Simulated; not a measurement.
What does the program print for the nuclei with this input?

The cell is a computed structure from the Materials Project (it need not be an observed phase).

```yaml
crystal:
  lattice:
    - [4.2952443264, 0.0, 0.0]
    - [0.0, 8.429317, 0.0]
    - [-0.0776751482, 0.0, 8.4438699366]
  atoms:
    - { symbol: Zr, position: [0.531633, 0.746656, 0.748207] }
    - { symbol: Zr, position: [0.531633, 0.253344, 0.748207] }
    - { symbol: Zr, position: [0.550253, 0.753297, 0.246059] }
    - { symbol: Zr, position: [0.550253, 0.246703, 0.246059] }
    - { symbol: Pb, position: [0.043949, 0.0, 0.942356] }
    - { symbol: Pb, position: [0.132844, 0.5, 0.486285] }
    - { symbol: Pb, position: [0.106174, 0.0, 0.469348] }
    - { symbol: Pb, position: [0.126438, 0.5, 0.017721] }
    - { symbol: O, position: [0.004167, 0.77276, 0.759909] }
    - { symbol: O, position: [0.004167, 0.22724, 0.759909] }
    - { symbol: O, position: [0.485499, 0.730035, 0.002861] }
    - { symbol: O, position: [0.488544, 0.0, 0.773739] }
    - { symbol: O, position: [0.459785, 0.5, 0.745] }
    - { symbol: O, position: [0.471809, 0.747275, 0.502125] }
    - { symbol: O, position: [0.505521, 0.0, 0.27192] }
    - { symbol: O, position: [0.471809, 0.252725, 0.502125] }
    - { symbol: O, position: [0.476748, 0.5, 0.26183] }
    - { symbol: O, position: [0.485499, 0.269965, 0.002861] }
    - { symbol: O, position: [0.018637, 0.750005, 0.25674] }
    - { symbol: O, position: [0.018637, 0.249995, 0.25674] }
kpoints:
  mp_grid: { grid: [5, 3, 3] }
scf:
  occupations: { method: fermi_dirac, width: 0.02 }
hamiltonian:
  xc: pbe
  pseudopotentials: { kind: paw, frozen_core: stored }
output:
  forces: true
  stress: true
  populations: true
  efg: { quadrupole_moments_barn: { Zr: -0.176, O: -0.02558 } }
  write_density: true
  write_potential: true
  elf: true
  volumetric_format: npy
```

```sh
dft run input.yaml --threads 1 --pin off --max-ram 3072MiB --backend cpu --events-out ev --progress --plain --runs-dir out
```

Of the output, the block on the nuclei alone is shown; the set-up, the SCF iterations, energies, forces and stress are cut. One atom of each set with nearly equal values is shown.

```
--- PAW observables at the nuclei: V_zz in 10²¹ V/m², potentials from the cell's mean, atoms counted from 1 ---
  atom   1  Zr V_zz =    +4.052834   η = 0.7717   by run symmetry: allowed   C_q = -17.2475 MHz
            electrostatic potential = -5924.768781 V   contact ρ = none
  atom   3  Zr V_zz =    +3.511012   η = 0.5213   by run symmetry: allowed   C_q = -14.9417 MHz
            electrostatic potential = -5924.875517 V   contact ρ = none
  atom   5  Pb V_zz =   -19.669702   η = 0.7080   by run symmetry: allowed
            electrostatic potential = -17479.361497 V   contact ρ = none
  atom   6  Pb V_zz =   -12.176789   η = 0.1473   by run symmetry: allowed
            electrostatic potential = -17479.334235 V   contact ρ = none
  atom   7  Pb V_zz =   -18.562273   η = 0.6762   by run symmetry: allowed
            electrostatic potential = -17479.125159 V   contact ρ = none
  atom   8  Pb V_zz =   +11.271052   η = 0.5870   by run symmetry: allowed
            electrostatic potential = -17479.233056 V   contact ρ = none
  atom   9  O  V_zz =    +2.265902   η = 0.1207   by run symmetry: allowed   C_q = -1.4015 MHz
            electrostatic potential = -627.020043 V   contact ρ = none
  atom  11  O  V_zz =    +2.414463   η = 0.1743   by run symmetry: allowed   C_q = -1.4934 MHz
            electrostatic potential = -626.945968 V   contact ρ = none
  atom  12  O  V_zz =    +1.534990   η = 0.5515   by run symmetry: allowed   C_q = -0.9494 MHz
            electrostatic potential = -626.796514 V   contact ρ = none
  atom  13  O  V_zz =    -1.140313   η = 0.7388   by run symmetry: allowed   C_q = +0.7053 MHz
            electrostatic potential = -626.850524 V   contact ρ = none
  atom  14  O  V_zz =    +1.930793   η = 0.3635   by run symmetry: allowed   C_q = -1.1942 MHz
            electrostatic potential = -626.923077 V   contact ρ = none
  atom  15  O  V_zz =    +2.268976   η = 0.0638   by run symmetry: allowed   C_q = -1.4034 MHz
            electrostatic potential = -626.762037 V   contact ρ = none
  atom  17  O  V_zz =    +1.620506   η = 0.4675   by run symmetry: allowed   C_q = -1.0023 MHz
            electrostatic potential = -626.743911 V   contact ρ = none
  atom  19  O  V_zz =    +1.996147   η = 0.7917   by run symmetry: allowed   C_q = -1.2347 MHz
            electrostatic potential = -627.148938 V   contact ρ = none
```

The run took 44 s of wall time (44 s of CPU time) and 0.8 GiB at its peak, on 1 thread of Intel Xeon 6975P-C (Granite Rapids) (x86_64; 8 cores open to the job, memory cap 3.0 GiB, no GPU), a shared host with a load of 0.6 a core.

The largest force is 0.3 eV/Å, so the atoms aren't at the calculated equilibrium and relaxing them would move these values. Spin–orbit coupling is left out, which by the program's warning shifts gradients at and beside heavy atoms such as Pb by some per cent, and by up to a factor of two.
